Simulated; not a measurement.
## Ga₂AsP: a faulty run and its cure

The input below was meant for crystalline Ga₂AsP, with PBEsol, plane waves and PAW.

```yaml
crystal:
  lattice:
    - [1.965109438, 1.134556463, 6.4172648725]
    - [-1.965109438, 1.134556463, 6.4172648725]
    - [0.0, -2.2691129261, 6.4172648725]
  atoms:
    - { symbol: Ga, position: [0.9975557, 0.9975557, 0.9975557] }
    - { symbol: Ga, position: [0.50249104, 0.50249104, 0.50249104] }
    - { symbol: P, position: [0.62501978, 0.62501978, 0.62501978] }
    - { symbol: As, position: [0.12493347, 0.12493347, 0.12493347] }
basis:
  ecutwfc: 110
kpoints:
  mp_grid: { grid: [12, 12, 12] }
hamiltonian:
  xc: pbesol
scf:
  occupations: { method: gaussian, width: 0.02 }
  max_iter: 53
output:
  forces: true
  stress: true
  eigenvalues: true
```

Command:

```bash
dft run input.yaml --threads 1 --pin off --max-ram 2560MiB --backend cpu --events-out ev --progress --plain --runs-dir out
```

The program printed (HF is the Harris–Foulkes energy, dr2 the density residual in eV):

```text
Basis set: ecut = 110 eV, 221 PW (Γ), FFT grids on a1−a3, a2−a3, a3, exchange–correlation on 30×30×48 points (8 copies of the dense FFT grid, shifted against one another)
Bands: 28, of which v1, the nominal top of the filled ones, is band 23 counted from 1 (22 counted from 0)
Symmetry: 6 space group operations
Space group: R3m (ITA 160), of the structure as read, at distance tolerance 4.4e-5 Å
k-points: 189 of 1728 (time reversal used)
PAW frozen core: Ga, regenerated for the run's functional, and the local potential with it (the file was generated under x = pbe(κ = 0.804, μ = 0.2195), c = pbe(β = 0.0667))
PAW frozen core: P, regenerated for the run's functional, and the local potential with it (the file was generated under x = pbe(κ = 0.804, μ = 0.2195), c = pbe(β = 0.0667))
PAW frozen core: As, regenerated for the run's functional, and the local potential with it (the file was generated under x = pbe(κ = 0.804, μ = 0.2195), c = pbe(β = 0.0667))
Initial density: superposition of atomic densities, corrected by the library's trained network
SCF iter   1: HF=-12842.246125 eV  Δρ=5.17e-1  dr2=1.13e2
SCF iter   2: HF=-12725.354880 eV  Δρ=2.01e-1  dr2=1.51e1
SCF iter   3: HF=-12705.411240 eV  Δρ=3.47e-2  dr2=4.26e-1
automatic band count: iteration 3 solves 27 bands in place of 28: the levels show a gap, and the empty bands left out lie too high to hold charge; the band table lists the bands solved (type scf.n_extra_bands for more)
SCF iter   4: HF=-12705.247484 eV  Δρ=4.98e-3  dr2=1.93e-2
   ...
SCF iter   7: HF=-12705.256607 eV  Δρ=8.59e-5  dr2=8.51e-6
SCF iter   8: HF=-12705.256412 eV  Δρ=4.19e-5  dr2=8.81e-7
SCF iter   9: F=-12705.256413 eV  HF=-12705.256413 eV  Δρ=6.45e-6  dr2=2.77e-8
SCF 1 converged in 9 iterations: F = -12705.256413 eV  dr2 = 2.77e-8
SCF converged after 9 iterations
Free energy (F): -12705.256413 eV
E sigma→0 (E₀):  -12705.256402 eV
Entropy (-TS):   -0.000020 eV (-0.005 meV/atom)
Fermi energy:    5.893267 eV
--- Forces (eV/Å), atoms counted from 1 ---
  atom   1  Ga    -0.00000000     0.00000000    -7.06719737
  atom   2  Ga     0.00000000    -0.00000000     7.89855892
  atom   3  P      0.00000000    -0.00000000     0.07045799
  atom   4  As     0.00000000     0.00000000    -0.89875060
--- Stress (GPa, compression-positive) ---
      -20.042761       0.000000       0.000000
        0.000000     -20.042761      -0.000000
        0.000000      -0.000000     -12.496211
  P = ⅓ Tr σ = -17.5272 GPa (-175.272 kbar)
```

Task: The run converged, but its numbers aren't those of the intended crystal and state. Why?

Result: The fault is a cutoff far under the potentials' need. The plane waves can't represent the pseudo-wavefunctions. The cure is the recommended cutoff.

Mended input, as a difference (which also takes the iteration limit of the reference run):

```diff
 basis:
-  ecutwfc: 110
+  ecutwfc: 420
 scf:
-  max_iter: 53
```

With the mended input the run converges and gives a pressure of -0.40 GPa, a largest force of 0.025 eV/Å, a gap on the mesh of 0.93 eV. The faulty run's energy lay 83.91 eV per atom higher.

Time of the mended run: 46 s on 1 thread of Intel(R) Xeon(R) Platinum 8488C (Sapphire Rapids) (shared host), peak memory 0.63 GiB.